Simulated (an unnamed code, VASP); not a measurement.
## TiO2 (I4_1/amd): VASP beside the unnamed code

Aim: how closely do two programs agree when they are given the same cell, functional and k mesh? The cell is taken from a series of runs on this material, whose earlier steps may have relaxed, scaled, displaced or heated it; both programs get it as it stands.

Calculated with the unnamed code; plane waves, with VASP 6.6.1 beside it; PBE and r2SCAN.

### 1. The structure

The structure is tetragonal, space group I4_1/amd (No. 141). The conventional cell has a = 3.778 Å, b = 3.778 Å, c = 9.583 Å, α = 90.00°, β = 90.00°, γ = 90.00°. Nearest to Ti lie 6 O at 1.93 to 1.98 Å. Nearest to O lie 3 Ti at 1.93 to 1.98 Å. Farther neighbours and most contacts between anions are not listed.

### 2. VASP: single point, PBE

A single point takes one fixed geometry, so differences don't come from the geometry; what else differs is listed under the comparison.

Lines of VASP's logs that name or quote its potential files are left out.

File INCAR:

```
SYSTEM = TiO2
PREC = Accurate
ENCUT = 520
EDIFF = 1E-06
NELM = 120
ISMEAR = -1
SIGMA = 0.01
LREAL = .FALSE.
ALGO = Normal
GGA = PE
NBANDS = 60
LASPH = .TRUE.
LORBIT = 11
LWAVE = .FALSE.
LCHARG = .FALSE.
ISIF = 2
GGA_COMPAT = .FALSE.
EFERMI = MIDGAP
KPAR = 2
```

File POSCAR:

```
TiO2
1.0
    3.7778607300      0.0000000000      0.0000000000
    0.0000000000      3.7778607300      0.0000000000
    0.0000000000      0.0000000000      9.5834772500
Ti O
4 8
Direct
    0.0000000000      0.0000000000      0.0000000000
    0.5000000000      0.5000000000      0.5000000000
    0.0000000000      0.5000000000      0.2500000000
    0.5000000000      0.0000000000      0.7500000000
    0.0000000000      0.5000000000      0.4565812295
    0.5000000000      0.0000000000      0.9565812295
    0.0000000000      0.0000000000      0.2065812295
    0.5000000000      0.5000000000      0.7065812295
    0.0000000000      0.5000000000      0.0434187705
    0.5000000000      0.0000000000      0.5434187705
    0.0000000000      0.0000000000      0.7934187705
    0.5000000000      0.5000000000      0.2934187705
```

File KPOINTS:

```
Automatic mesh
0
Gamma
2 2 1
0 0 0
```

The projector-augmented-wave data sets are Ti_sv and O (PBE family, release 64).

Command:

```sh
mpirun -np 8 vasp_std
```

Numbers of over 12 decimals in the logs are rounded to 6 here.

The log of the run:

```text
[banner, memory and clock lines left out]
running    8 mpi-ranks, on    1 nodes
 distrk:  each k-point on    4 cores,    2 groups
 distr:  one band on    1 cores,    4 groups

 POSCAR found type information on POSCAR TiO
 POSCAR found :  2 types and      12 ions
|                                                                             |
|           W    W    AA    RRRRR   N    N  II  N    N   GGGG   !!!           |
|           W    W   A  A   R    R  NN   N  II  NN   N  G    G  !!!           |
|           W    W  A    A  R    R  N N  N  II  N N  N  G       !!!           |
|           W WW W  AAAAAA  RRRRR   N  N N  II  N  N N  G  GGG   !            |
|           WW  WW  A    A  R   R   N   NN  II  N   NN  G    G                |
|           W    W  A    A  R    R  N    N  II  N    N   GGGG   !!!           |
|                                                                             |
|     For optimal performance we recommend to set                             |
|       NCORE = 2 up to number-of-cores-per-socket                            |
|     NCORE specifies how many cores store one orbital (NPAR=cpu/NCORE).      |
|     This setting can greatly improve the performance of VASP for DFT.       |
|     The default, NCORE=1 might be grossly inefficient on modern             |
|     multi-core architectures or massively parallel machines. Do your        |
|     Unfortunately you need to use the default for GW and RPA                |
|     calculations (for HF NCORE is supported but not extensively tested      |
|     yet).                                                                   |
|                                                                             |

 LDA part: xc-table for (Slater+PW92), standard interpolation
 POSCAR, INCAR and KPOINTS ok, starting setup
 FFT: planning ... GRIDC
 FFT: planning ... GRID_SOFT
 FFT: planning ... GRID
 WAVECAR not read
 entering main loop
       N       E                     dE             d eps       ncg     rms          rms(c)
DAV:   1     0.150245831185E+04    0.15025E+04   -0.47740E+04   360   0.188E+03
DAV:   2     0.172145245268E+03   -0.13303E+04   -0.12607E+04   360   0.579E+02
DAV:   3    -0.120312067749E+03   -0.29246E+03   -0.28125E+03   472   0.239E+02
DAV:   4    -0.141091929898E+03   -0.20780E+02   -0.20727E+02   536   0.695E+01
DAV:   5    -0.142189248505E+03   -0.10973E+01   -0.10968E+01   552   0.123E+01    0.457E+01
DAV:   6    -0.108838916690E+03    0.33350E+02   -0.20438E+02   528   0.959E+01    0.167E+01
DAV:   7    -0.108250193461E+03    0.58872E+00   -0.29781E+01   496   0.314E+01    0.117E+01
DAV:   8    -0.108772250349E+03   -0.52206E+00   -0.98432E+00   468   0.224E+01    0.860E+00
DAV:   9    -0.107931863278E+03    0.84039E+00   -0.45304E+00   468   0.144E+01    0.131E+00
DAV:  10    -0.107958782788E+03   -0.26920E-01   -0.27988E-01   420   0.283E+00    0.783E-01
DAV:  11    -0.107947394538E+03    0.11388E-01   -0.50776E-02   448   0.115E+00    0.130E-01
DAV:  12    -0.107947876867E+03   -0.48233E-03   -0.27207E-03   428   0.360E-01    0.163E-01
DAV:  13    -0.107947732112E+03    0.14476E-03   -0.57605E-04   476   0.117E-01    0.103E-01
DAV:  14    -0.107947636192E+03    0.95920E-04   -0.41922E-04   500   0.144E-01    0.101E-02
DAV:  15    -0.107947642184E+03   -0.59920E-05   -0.31604E-05   480   0.273E-02    0.118E-02
DAV:  16    -0.107947642289E+03   -0.10473E-06   -0.23603E-06   284   0.940E-03
   1 F= -.10794764E+03 E0= -.10794764E+03  d E =0.000000E+00
```

OUTCAR, selected parts (step 2):

```text
ion  position               nearest neighbor table
   1  0.000  0.000  0.000-   6 1.93   9 1.93   9 1.93   6 1.93   7 1.98  11 1.98
   2  0.500  0.500  0.500-   5 1.93  10 1.93  10 1.93   5 1.93   8 1.98  12 1.98
   3  0.000  0.500  0.250-   7 1.93  12 1.93   7 1.93  12 1.93   9 1.98   5 1.98
   4  0.500  0.000  0.750-   8 1.93  11 1.93   8 1.93  11 1.93  10 1.98   6 1.98
   5  0.000  0.500  0.457-   2 1.93   2 1.93   3 1.98
   6  0.500  0.000  0.957-   1 1.93   1 1.93   4 1.98
   7  0.000  0.000  0.207-   3 1.93   3 1.93   1 1.98
   8  0.500  0.500  0.707-   4 1.93   4 1.93   2 1.98
   9  0.000  0.500  0.043-   1 1.93   1 1.93   3 1.98
  10  0.500  0.000  0.543-   2 1.93   2 1.93   4 1.98
  11  0.000  0.000  0.793-   4 1.93   4 1.93   1 1.98
  12  0.500  0.500  0.293-   3 1.93   3 1.93   2 1.98

  LATTYP: Found a simple tetragonal cell.
 ALAT       =     3.7778607300
 C/A-ratio  =     2.5367470997

 Subroutine GETGRP returns: Found 16 space group operations
 (whereof  8 operations were pure point group operations)

The static configuration has the point symmetry D_2d.
 The point group associated with its full space group is D_4h.

 Found      3 irreducible k-points:

   k-points           NKPTS =      3   k-points in BZ     NKDIM =      3   number of bands    NBANDS=     60

   dimension x,y,z NGX =    28 NGY =   28 NGZ =   72
   dimension x,y,z NGXF=    56 NGYF=   56 NGZF=  144

   ENCUT  =  520.0 eV  38.22 Ry    6.18 a.u.   7.02  7.02 17.82*2*pi/ulx,y,z

   NELECT =      96.0000    total number of electrons

 k-points in reciprocal lattice and weights: Automatic mesh
   0.00000000  0.00000000  0.00000000       0.250
   0.50000000  0.00000000  0.00000000       0.500
   0.50000000  0.50000000  0.00000000       0.250

 average (electrostatic) potential at core
       1 -77.1394       2 -77.1394       3 -77.1394       4 -77.1394       5 -70.3577
       6 -70.3577       7 -70.3577       8 -70.3577       9 -70.3577      10 -70.3577
      11 -70.3577      12 -70.3577

 E-fermi :   4.3914

 k-point     1 :       0.0000    0.0000    0.0000
  band No.  band energies     occupation
    ...
     44       2.5854      2.00000
     45       2.9087      2.00000
     46       2.9087      2.00000
     47       3.2539      2.00000
     48       3.2539      2.00000
     49       5.4901      0.00000
     50       5.8347      0.00000
     51       5.8347      0.00000
     52       6.2036      0.00000
     53       7.1602      0.00000
    ...

 k-point     2 :       0.5000    0.0000    0.0000
  band No.  band energies     occupation
    ...
     44       2.2300      2.00000
     45       2.4764      2.00000
     46       2.4764      2.00000
     47       2.5349      2.00000
     48       2.5349      2.00000
     49       6.7621      0.00000
     50       6.7621      0.00000
     51       6.7738      0.00000
     52       6.7738      0.00000
     53       6.9451      0.00000
    ...

 k-point     3 :       0.5000    0.5000    0.0000
  band No.  band energies     occupation
    ...
     44       1.3187      2.00000
     45       3.2927      2.00000
     46       3.2927      2.00000
     47       3.2927      2.00000
     48       3.2927      2.00000
     49       6.6778      0.00000
     50       6.6778      0.00000
     51       6.6778      0.00000
     52       6.6778      0.00000
     53       7.1615      0.00000
    ...

  Total        0.2823558      0.2823558     10.8650269      0.0000000      0.0000000      0.0000000
  in kB        3.3074425      3.3074425    127.2700995      0.0000000      0.0000000      0.0000000
  external PRESSURE =      44.6283282 kB  Pullay stress =       0.0000000 kB

  energy-cutoff  :      520.00
  volume of cell :      136.78
      direct lattice vectors                 reciprocal lattice vectors
     3.777860730  0.000000000  0.000000000     0.264700070  0.000000000  0.000000000
     0.000000000  3.777860730  0.000000000     0.000000000  0.264700070  0.000000000
     0.000000000  0.000000000  9.583477250     0.000000000  0.000000000  0.104346259

 POSITION                                       TOTAL-FORCE (eV/Angst)
 -----------------------------------------------------------------------------------
      0.00000      0.00000      0.00000         0.000000     -0.000000      0.000000
      1.88893      1.88893      4.79174         0.000000     -0.000000      0.000000
      0.00000      1.88893      2.39587        -0.000000      0.000000      0.000000
      1.88893      0.00000      7.18761        -0.000000      0.000000      0.000000
      0.00000      1.88893      4.37564        -0.000000     -0.000000      0.110311
      1.88893      0.00000      9.16737        -0.000000     -0.000000      0.110311
      0.00000      0.00000      1.97977        -0.000000     -0.000000      0.110311
      1.88893      1.88893      6.77151        -0.000000     -0.000000      0.110311
      0.00000      1.88893      0.41610        -0.000000     -0.000000     -0.110311
      1.88893      0.00000      5.20784         0.000000      0.000000     -0.110311
      0.00000      0.00000      7.60371        -0.000000      0.000000     -0.110311
      1.88893      1.88893      2.81197         0.000000      0.000000     -0.110311
 -----------------------------------------------------------------------------------
    total drift:                                0.000000      0.000000      0.000000

  FREE ENERGIE OF THE ION-ELECTRON SYSTEM (eV)
  ---------------------------------------------------
  free  energy   TOTEN  =      -107.9476422889 eV

  energy  without entropy=     -107.9476422889  energy(sigma->0) =     -107.94764229

 total charge
# of ion       s       p       d       tot
------------------------------------------
    1        2.223   6.295   1.762  10.281
    2        2.223   6.295   1.762  10.281
    3        2.223   6.295   1.762  10.281
    4        2.223   6.295   1.762  10.281
    5        1.572   3.507   0.000   5.078
    6        1.572   3.507   0.000   5.078
    7        1.572   3.507   0.000   5.078
    8        1.572   3.507   0.000   5.078
    9        1.572   3.507   0.000   5.078
   10        1.572   3.507   0.000   5.078
   11        1.572   3.507   0.000   5.078
   12        1.572   3.507   0.000   5.078
--------------------------------------------------
tot         21.463  53.235   7.050  81.748
```

This run has no spin polarisation, so a moment on Ti, if there is one, isn't seen.

### 3. The unnamed code: single point, PBE

The unnamed code runs on its default PAW (the set named soft_2) files.

The same cell, functional, mesh and smearing now go to the unnamed code.

File input.yaml:

```yaml
crystal:
  lattice:
    - [3.77786073, 0.0, 0.0]
    - [0.0, 3.77786073, 0.0]
    - [0.0, 0.0, 9.58347725]
  atoms:
    - { symbol: Ti, position: [-1.597254310172e-37, 6.223068740929e-39, -3.77108135945e-20] }
    - { symbol: Ti, position: [0.5, 0.5, 0.5] }
    - { symbol: Ti, position: [-3.588636307269e-37, 0.5, 0.25] }
    - { symbol: Ti, position: [0.5, -4.35614811865e-38, 0.75] }
    - { symbol: O, position: [2.385509684023e-37, 0.5, 0.4565812295401] }
    - { symbol: O, position: [0.5, 3.111534370464e-38, 0.9565812295401] }
    - { symbol: O, position: [3.941276869255e-38, -1.866920622279e-38, 0.2065812295401] }
    - { symbol: O, position: [0.5, 0.5, 0.7065812295401] }
    - { symbol: O, position: [3.941276869255e-38, 0.5, 0.04341877045986] }
    - { symbol: O, position: [0.5, -1.866920622279e-38, 0.5434187704599] }
    - { symbol: O, position: [2.385509684023e-37, 8.089989363208e-38, 0.7934187704599] }
    - { symbol: O, position: [0.5, 0.5, 0.2934187704599] }
basis:
  ecutwfc: 420.0
  ecutrho_ratio: 4
  xc_grid: 2
  fft_grid_basis: typed
  precision: f64
kpoints:
  mp_grid: { grid: [2, 2, 1] }
  band_path: { path: [VBM, CBM], npoints: 1 }
hamiltonian:
  pseudopotentials: { kind: paw }
scf:
  max_iter: 100
  self_checks: high
  occupations: { method: fermi_dirac, width: 0.01 }
output:
  forces: true
checkpoint:
  write: "../host.pbe.run"
  compress: false
  write_wavefunctions: true
  write_every: 100000
```

Command:

```sh
dft run input.yaml --threads 4 --pin off --max-ram 6594MiB --backend cpu --events-out ev --progress --plain --runs-dir out
```

The log of the run:

```text
Engine: dft, aarch64-unknown-linux-gnu
Pseudopotentials: kind: paw
Pseudopotential: Ti, paw, valence charge 12, recommended cutoff 420 eV (normal), Ti.paw
Pseudopotential: O, paw, valence charge 6, recommended cutoff 420 eV (normal), O.paw
Functional definition: PBE
  parameter kappa = 0.804
  parameter beta = 0.066725
  exchange = pbe_x(kappa = kappa, mu = beta*pi^2/3)
  correlation = pbe_c(beta = beta)
Crystal: 12 atoms, lattice volume = 136.778 Å³
Basis set: ecut = 420 eV, 2665 PW (Γ), exchange–correlation on 54×54×144 points (8 copies of the dense FFT grid, shifted against one another)
Bands: 60, of which v1, the nominal top of the filled ones, is band 48 counted from 1 (47 counted from 0)
Symmetry: 32 space group operations
Space group: I41/amd (ITA 141), of the structure as read, at distance tolerance 5.2e-5 Å
k-points: 3 of 4
Non-local potential: Ti, projectors of the file, l = 0: 3, l = 1: 2, l = 2: 3, l = 3: 1
Non-local potential: O, projectors of the file, l = 0: 2, l = 1: 2, l = 2: 1
PAW form: soft (Blöchl's): semilocal exchange-correlation on the pseudo side does not see the compensation charge
PAW one-centre angular grid: Ti, 590 points (default); XC on 64 Gauss nodes
PAW one-centre angular grid: O, 110 points (default); XC on 64 Gauss nodes
Initial density: superposition of atomic densities (neutral atoms: chi_scale 0, normalization atom), corrected by the library's trained network
Initial wavefunctions: pseudopotential atomic-orbital guess
Functional: x = pbe(κ = 0.804, μ = 0.219515), c = pbe(β = 0.066725)
SCF iter   1: F=—  HF=-14555.233483 eV  |F-HF|=—  |Δ(HF+E_count)|=         —  Δρ=3.95e-3  dr2=5.58e-3  ethr=1.77e-3  ⟨swp⟩=5.0  Hψ=677  notcnv=0
preconditioner: auto → Resta (q_TF=auto, 2.572 Å⁻¹)  ε∞=7.7  [insulator: Δε(μ)=2.237 eV  Ē_g=9.789 eV  σ=0.010 eV  W_gap=1.00  n_scr=38 (ndim 8)  ℏωp=25.4 eV  f_vac=0.103  D(μ)=0.00/eV (n_scr^D=0)  ε∞_Penn≈7.7]
SCF iter   2: F=—  HF=-14555.235558 eV  |F-HF|=—  |Δ(HF+E_count)|=   2.07e-3  Δρ=2.07e-3  dr2=1.62e-3  ethr=5.81e-6  ⟨swp⟩=2.7  Hψ=318  notcnv=0  defer=16
SCF iter   3: F=—  HF=-14555.236893 eV  |F-HF|=—  |Δ(HF+E_count)|=   1.33e-3  Δρ=5.67e-4  dr2=3.57e-4  ethr=1.69e-6  ⟨swp⟩=2.3  Hψ=296  notcnv=0  defer=16
SCF iter   4: F=—  HF=-14555.236850 eV  |F-HF|=—  |Δ(HF+E_count)|=   4.30e-5  Δρ=1.69e-4  dr2=2.10e-5  ethr=3.72e-7  ⟨swp⟩=2.0  Hψ=228  notcnv=0  defer=16
SCF iter   5: F=—  HF=-14555.236889 eV  |F-HF|=—  |Δ(HF+E_count)|=   3.88e-5  Δρ=5.32e-5  dr2=3.21e-6  ethr=2.19e-8  ⟨swp⟩=2.0  Hψ=288  notcnv=0  defer=16
SCF iter   6: F=—  HF=-14555.236890 eV  |F-HF|=—  |Δ(HF+E_count)|=   1.43e-6  Δρ=1.58e-5  dr2=3.78e-7  ethr=3.35e-9  ⟨swp⟩=2.3  Hψ=284  notcnv=0  defer=16
SCF iter   7: F=-14555.236891 eV  HF=-14555.236891 eV  |F-HF|=2.43e-8  |Δ(HF+E_count)|=   6.01e-7  Δρ=4.49e-6  dr2=3.72e-8  ethr=1.04e-10  ⟨swp⟩=8.0  Hψ=670  notcnv=0
SCF 1 converged in 7 iterations: F = -14555.236891 eV  dr2 = 3.72e-8
  greatest PAW one-centre occupation: 0.999 electrons in one spin orbital (limit 2), on the Ti atom at site 3 (counted from 0), in its partial waves of l = 0
NSCF: frozen V_eff on 40 k-points
NSCF: frozen V_eff on 40 k-points
[...]
SCF converged after 7 iterations
Free energy (F): -14555.236891 eV
Harris-Foulkes:  -14555.236891 eV  (|F-HF|=2.43e-8)
Internal energy: -14555.236891 eV  (E = F + TS)
E sigma→0 (E₀):  -14555.236891 eV
Fermi energy:    8.323512 eV
--- Per-component energies (eV) ---
  E_band       = -915.317788
  E_kinetic    = 2496.014509
  E_local      = -7168.455187  (includes V_loc(G=0)·N_el)
  E_nonlocal   = 393.269348
  E_hartree    = 2782.266815
  E_xc         = -985.624152
  E_vxc        = -1248.221293  (∫ρ·V_xc dr)
  E_paw        = -5444.656893  (= ΣΔE_a)
  E_vpaw       = -952.490830  (= ΣTr[D̂ρ^β])
  E_aug_tail   = 0.020153  (compensation charges beyond the density's cutoff)
  E_ewald      = -6628.071483
  E_smearing   = -0.000000  (= −TS)
  E_closure    = -0.000000  (closes the sum)
  Σ components = -14555.236891   (vs F -14555.236891, Δ=0.00e0)
--- Forces (eV/Å), atoms counted from 1 ---
  atom   1  Ti     0.00000000     0.00000000    -0.00000000
  atom   2  Ti     0.00000000     0.00000000     0.00000000
  atom   3  Ti     0.00000000     0.00000000    -0.00000000
  atom   4  Ti     0.00000000     0.00000000     0.00000000
  atom   5  O      0.00000000     0.00000000     0.08830310
  atom   6  O      0.00000000     0.00000000     0.08830310
  atom   7  O      0.00000000    -0.00000000     0.08830310
  atom   8  O     -0.00000000     0.00000000     0.08830310
  atom   9  O      0.00000000     0.00000000    -0.08830310
  atom  10  O      0.00000000     0.00000000    -0.08830310
  atom  11  O      0.00000000    -0.00000000    -0.08830310
  atom  12  O      0.00000000    -0.00000000    -0.08830310
  max |Σ_I F_I| component: 2.36e-16 eV/Å
--- Band table (eV) ---
  k-point 0: bands = [... 44 lower, 6.8228, 6.8228, 7.1687, 7.1687, 9.4279, 9.7729, 9.7729, 10.1424, ... 8 higher]
  k-point 1: bands = [... 44 lower, 6.3907, 6.3907, 6.4543, 6.4543, 10.6992, 10.6992, 10.7111, 10.7111, ... 8 higher]
  k-point 2: bands = [... 44 lower, 7.2051, 7.2051, 7.2051, 7.2051, 10.6177, 10.6177, 10.6177, 10.6177, ... 8 higher]
```

The job ended after 13 s (4 threads of Arm Neoverse V2, shared host).

### 4. Side by side

Known differences besides the potentials themselves: the cutoff is 420 eV in the unnamed code and 520 eV in VASP. Total energies have different zeros and are not compared.

Compared:

| quantity | unnamed code | VASP | difference |
| --- | --- | --- | --- |
| gap on the k mesh (eV) | 2.223 | 2.197 | +0.025 |

Forces on 8 of the 12 atoms, those with the largest forces and the largest differences (eV/Å; atoms numbered as in POSCAR):

| atom | unnamed code x, y, z | VASP x, y, z |
| --- | --- | --- |
| O5 | 0.000, 0.000, 0.088 | 0.000, 0.000, 0.110 |
| O6 | 0.000, 0.000, 0.088 | 0.000, 0.000, 0.110 |
| O7 | 0.000, 0.000, 0.088 | 0.000, 0.000, 0.110 |
| O8 | 0.000, 0.000, 0.088 | 0.000, 0.000, 0.110 |
| O9 | 0.000, 0.000, -0.088 | 0.000, 0.000, -0.110 |
| O10 | 0.000, 0.000, -0.088 | 0.000, 0.000, -0.110 |
| O11 | 0.000, 0.000, -0.088 | 0.000, 0.000, -0.110 |
| O12 | 0.000, 0.000, -0.088 | 0.000, 0.000, -0.110 |

The forces differ by 10 meV/Å r.m.s., which is 19.9 % of the r.m.s. force of 0.052 eV/Å (both taken over all components). A gap on the mesh is an upper bound, since the band edges may lie between its points.

### 5. The unnamed code: single point, r2SCAN

A single point takes one fixed geometry, so differences don't come from the geometry; what else differs is listed under the comparison.

The cell is taken from a series of runs on this material, whose earlier steps may have relaxed, scaled, displaced or heated it; both programs get it as it stands.

input.yaml: that of step 3 with these lines changed.

```diff
@@ -19,3 +19,3 @@
 basis:
-  ecutwfc: 420.0
+  ecutwfc: 500.0
   ecutrho_ratio: 4
@@ -25,5 +25,6 @@
 kpoints:
-  mp_grid: { grid: [2, 2, 1] }
+  mp_grid: { grid: [4, 4, 2], shift: [0.5, 0.5, 0.5] }
   band_path: { path: [VBM, CBM], npoints: 1 }
 hamiltonian:
+  xc: r2scan
   pseudopotentials: { kind: paw }
@@ -36,3 +37,3 @@
 checkpoint:
-  write: "../host.pbe.run"
+  write: "../host.point.run"
   compress: false
```

The log of the run:

```text
[...]
Crystal: 12 atoms, lattice volume = 136.778 Å³
Basis set: ecut = 500 eV, 3443 PW (Γ), exchange–correlation on 60×60×144 points (8 copies of the dense FFT grid, shifted against one another)
Bands: 60, of which v1, the nominal top of the filled ones, is band 48 counted from 1 (47 counted from 0)
Symmetry: 32 space group operations
[...]
k-points: 3 of 32
[...]
atom  11  O      0.00000000    -0.00000000    -0.10341086
  atom  12  O      0.00000000    -0.00000000    -0.10341086
  max |Σ_I F_I| component: 2.78e-17 eV/Å
--- Band table (eV) ---
  k-point 0: bands = [... 44 lower, 6.1769, 6.2982, 6.4666, 6.5738, 10.0424, 10.0883, 10.1881, 10.2427, ... 8 higher]
  k-point 1: bands = [... 44 lower, 6.1844, 6.1960, 6.3413, 6.3653, 10.4169, 10.4392, 10.5688, 10.6065, ... 8 higher]
  k-point 2: bands = [... 44 lower, 6.4062, 6.5621, 6.7606, 6.7730, 10.4576, 10.5400, 10.6728, 10.7267, ... 8 higher]
[key lines of the parts left out:]
SCF converged after 8 iterations
Free energy (F): -14585.332754 eV
Fermi energy:    8.408950 eV
```

Run time: 20 s. Hardware: 4 threads of Arm Neoverse V2, shared host.

[end of part 1 of 2]

[Lines on the potential files, build, host, timing and source positions are cut from VASP's logs without a mark.]

[Logs are printed without paths, hosts, clocks, repeated set-up lines and the standing remarks that a program may print on its own settings, such as how far it seeks lower states.]

[Hosts, paths, dates, database ids (printed as entryN), source tags and the programs' standing remarks are cut or masked in the printed files.]

[VASP runs that did not converge can be left out without a line of their own.]
